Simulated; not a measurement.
The system is CaCd2P2.

```
Cd Ca P
1.0
     4.27700    0.00000    0.00000
    -2.13850    3.70399    0.00000
     0.00000    0.00000    7.03100
Cd Ca P
2 1 2
Direct
  0.66667 0.33333 0.36310
  0.33333 0.66667 0.63690
  0.00000 0.00000 0.00000
  0.66667 0.33333 0.75950
  0.33333 0.66667 0.24050
```

```yaml
Program: an electronic-structure code
Task: single point
Functional: PBE
Potentials_or_basis: built-in PAW
Cutoff: "420 eV (not typed: the program's choice for these potentials)"
k_mesh: 7 × 7 × 4
Occupations: fermi-dirac, width 0.05 eV
Spin: no spin polarisation
```

On this cell: pressure 1.4 GPa; largest force 0.124 eV/Å; band gap on the k mesh 0.88 eV, direct.

The same run follows on a disturbed copy (atoms moved at random, drawn with an rms of 0.05 Å):

```xyz
5
Lattice="4.2770 0.0000 0.0000 -2.1385 3.7040 0.0000 0.0000 0.0000 7.0310" Properties=species:S:1:pos:R:3 pbc="T T T"
Cd    2.1430    1.2229    2.5389
Cd    0.0331    2.4413    4.5492
Ca    0.0176   -0.0549    0.0190
P     2.1510    1.2331    5.3724
P    -0.0173    2.4292    1.6943
```

Question: What does the disturbed cell give?

Answer: The energy moves by +2.1 meV/atom; pressure 1.4 GPa; largest force 0.235 eV/Å; band gap on the k mesh 0.89 eV, direct.

Forces in eV/Å, atoms in the order of the input:
```
Cd  -0.077 -0.142  0.095
Cd  -0.116  0.117 -0.169
Ca  -0.042  0.100  0.041
P    0.087 -0.191  0.022
P    0.147  0.116  0.011
```

Stress tensor (GPa, compression positive):
```
 1.95 -0.04  0.05
-0.04  1.32 -0.16
 0.05 -0.16  0.86
```

Caveats: odd divisions of the mesh miss points on the zone boundary, where band edges often lie, so the gap on the mesh can be too wide.

A k mesh can miss the band edges.

Time and hardware: of two timed runs behind this (PBE single point; inputs of 5 atoms), the shorter took 3.6 s of wall time and the longer 16 s, on 2 threads of AMD EPYC 7B13 (Zen 3). Launch command: `dft run input.yaml --threads 2 --pin off --max-ram 5120MiB --backend cpu --events-out ev --progress --plain --runs-dir out`. The hosts were shared, so the times are rough. The program was a development build.
